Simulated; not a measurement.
Runs of the program on CuO. It takes space group P4/mmm (No. 123, tetragonal). The conventional cell has a = 4.161 Å, b = 4.161 Å, c = 3.888 Å, α = 90.00°, β = 90.00°, γ = 90.00°. Cu (site symmetry mmm) is surrounded by 4 O at 1.94 to 2.08 Å. Around Cu (site symmetry 4/mmm) lie 6 O at 1.94 to 2.08 Å. Around O (site symmetry 4/mmm) lie 6 Cu at 1.94 to 2.08 Å. Around O (site symmetry mmm) lie 4 Cu at 1.94 to 2.08 Å. Measurements of this composition are mostly on another form, of space group No. 15.

| task | level | U | cell | cutoff (eV) | points for each segment of the path | hubbard projectors | double counting | gap on the mesh (eV) | pressure (GPa) |
| --- | --- | --- | --- | --- | --- | --- | --- | --- | --- |
| projected density of states | BLYP | - | as given | 420 | - | - | - | none | (a) |
| band structure | PBEsol+U | Cu d U = 5.3 eV | as given | 420 | 14 | ortho-atomic (the default) | fll (the default) | none | -2.4 |
| projected density of states | LDA | - | as given | 420 | - | - | - | none | -11.5 |
| relaxation of cell and atoms | LDA | - | relaxed | 420 | - | - | - | none | 0.0 |
| band structure | r2SCAN | - | as given | 500 | 14 | - | - | none | -4.8 |

Alike in all rows: potentials or basis built-in PAW; no spin polarisation; k mesh 7 × 7 × 7; smearing fermi-dirac 0.05 eV.

**Question.** Fill in the values left out.

**Answer.** (a) 7.5.

Caveats: an odd number of electrons without spin polarisation forces a metal; a magnetic or distorted state may lie lower; the run has no spin polarisation; the PAW data sets come from PBE, with cores solved anew for the run's functional, which leaves a small shift of forces and pressure; semilocal functionals often make such compounds metallic where correlation or magnetic order opens a gap, which also shifts bond lengths (some runs); the potentials were made for another functional, which shifts forces and pressure (some runs); U without spin polarisation on a metal has little footing (some runs).

A k mesh can miss the band edges.

A gap of «none» marks a metal or a gap under the smearing width.

Not every run made on this cell is shown here.

Cost: 5 timed runs behind this (inputs of 6 atoms) needed 12 to 32 s of wall time each (median 16 s), on 2 threads of various AMD EPYC and Arm Neoverse processors. For example: PBEsol+U band structure, 16 s; r2SCAN band structure, 21 s; LDA cell relaxation, 32 s. Launch command: `dft run input.yaml --threads 2 --pin off --max-ram 5632MiB --backend cpu --events-out ev --progress --plain --runs-dir out`. This isn't a like-for-like benchmark. The hosts were shared with other jobs. The program was a development build.
